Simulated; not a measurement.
## Does relaxation matter for the field gradients of K3YV2O8?

Start: a refined structure from the COD.

```cif
data_K3YV2O8
_symmetry_space_group_name_H-M 'P-3m1'
_symmetry_Int_Tables_number 164
_cell_length_a 5.8889
_cell_length_b 5.8889
_cell_length_c 7.6295
_cell_angle_alpha 90.000
_cell_angle_beta 90.000
_cell_angle_gamma 120.000
loop_
_atom_site_label
_atom_site_type_symbol
_atom_site_symmetry_multiplicity
_atom_site_Wyckoff_symbol
_atom_site_fract_x
_atom_site_fract_y
_atom_site_fract_z
K1 K 2 d 0.6667 0.3333 0.2931
K3 K 1 a 0.0000 0.0000 0.0000
Y Y 1 b 0.0000 0.0000 0.5000
V V 2 d 0.6667 0.3333 0.7485
O7 O 2 d 0.6667 0.3333 0.9587
O9 O 6 i 0.3504 0.1752 0.6735
```

One atom of each set is listed.

Computed with an electronic-structure code: DFT, PBE, plane waves and PAW (field gradients read without the response of the frozen cores, which leaves them typically 4 to 6 % off), scalar-relativistic, 420 eV cutoff, Γ-centred 5×5×3 k-points, Fermi–Dirac smearing 0.02 eV.

The largest force at the start is 2.7 eV/Å. Relaxing the ions at fixed cell moves them by 0.150 Å at most (atom 1, K) and 0.093 Å rms. End positions:

K1 (0.6667, 0.3333, 0.3127)
K3 (0.0000, 0.0000, 0.0000)
Y (0.0000, 0.0000, 0.5000)
V (0.6667, 0.3333, 0.7608)
O7 (0.6667, 0.3333, 0.9779)
O9 (0.3474, 0.1737, 0.6797)

| site | moved (Å) | first shell before | first shell after | V_zz before (10²¹ V/m²) | η before |
| --- | --- | --- | --- | --- | --- |
| K1 | 0.150 | 1 O at 2.55 Å; also 6 O at 2.96 Å | 1 O at 2.55 Å; also 6 O at 2.95 Å | -0.42 | 0.00 |
| K3 | 0.000 | 12 O at 3.07–3.41 Å | 12 O at 3.02–3.40 Å | -1.31 | 0.00 |
| Y | 0.000 | 6 O at 2.22 Å | 6 O at 2.24 Å | -2.11 | 0.00 |
| V | 0.094 | 4 O at 1.60–1.71 Å | 4 O at 1.66–1.74 Å | -2.06 | 0.00 |
| O7 | 0.147 | 1 V at 1.60 Å | 1 V at 1.66 Å | -0.29 | 0.00 |
| O9 | 0.050 | 1 V at 1.71 Å, 1 Y at 2.22 Å, angle 163° | 1 V at 1.74 Å, 1 Y at 2.24 Å, angle 163° | -1.74 | 0.49 |

Q: How do the gradients change?

A: 

| site | V_zz after | η after | change of V_zz |
| --- | --- | --- | --- |
| K1 | -0.46 | 0.00 | -0.04 |
| K3 | -1.35 | 0.00 | -0.04 |
| Y | -4.17 | 0.00 | -2.06 |
| V | -3.01 | 0.00 | -0.95 |
| O7 | 0.22 | 0.00 | +0.51 |
| O9 | -1.92 | 0.81 | -0.18 |

The largest change of V_zz is on Y, from -2.11 to -4.17. In per cent, |V_zz| changes by +3 on K, +98 on Y, +46 on V, +11 on O (all sites that start above 0.5). Where |V_zz| stays above 0.1, η moves most on O9, from 0.49 to 0.81. V_zz changes sign on O7 (same axis).

Without spin–orbit coupling (the program notes it for Y) the gradients can shift by some per cent, and by up to a factor of two, as the program warns.

Of two timed runs behind this (inputs of 14 atoms), the shorter took 15 s of wall time and the longer 41 s, on one thread of Intel Xeon 6975P-C (Granite Rapids). Launch command: `dft run input.yaml --threads 1 --pin off --max-ram 3072MiB --backend cpu --events-out ev --progress --plain --runs-dir out`. The hosts were shared, and the program was a development build.
